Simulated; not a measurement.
## MgSe: the effect of functional

The system is MgSe.

```xyz
2
Lattice="0.0000 2.7255 2.7255 2.7255 0.0000 2.7255 2.7255 2.7255 0.0000" Properties=species:S:1:pos:R:3 pbc="T T T"
Se    2.7255    2.7255    2.7255
Mg    0.0000    0.0000    0.0000
```

Alike in all runs:

```yaml
Program: an electronic-structure code
Task: single point
Potentials_or_basis: all-electron PAW datasets made for the crystal
k_mesh: 6 × 6 × 6
Occupations: fermi-dirac, width 0.05 eV
Spin: no spin polarisation
```

**Question.** One run gave: gap on the mesh 2.67 eV. Which functional did it use?
A. PBE0
B. PBEsol
C. HSE06
D. PBE

**Answer.** C.

```tsv
functional	cutoff	gap on the mesh (eV)
PBE	160 eV	1.82
HSE06	200 eV	2.67
PBE0	200 eV	3.37
PBEsol	160 eV	1.77
```

A k mesh can miss the band edges.

Not every run made on this cell is shown here.

Run times: 4 timed runs behind this (inputs of 2 atoms) took 1.1 to 66 s of wall time each, on 1 to 2 threads of AMD EPYC 7R43 (Zen 3) or Arm Neoverse V2. The hosts were shared with other jobs. The program was a development build.
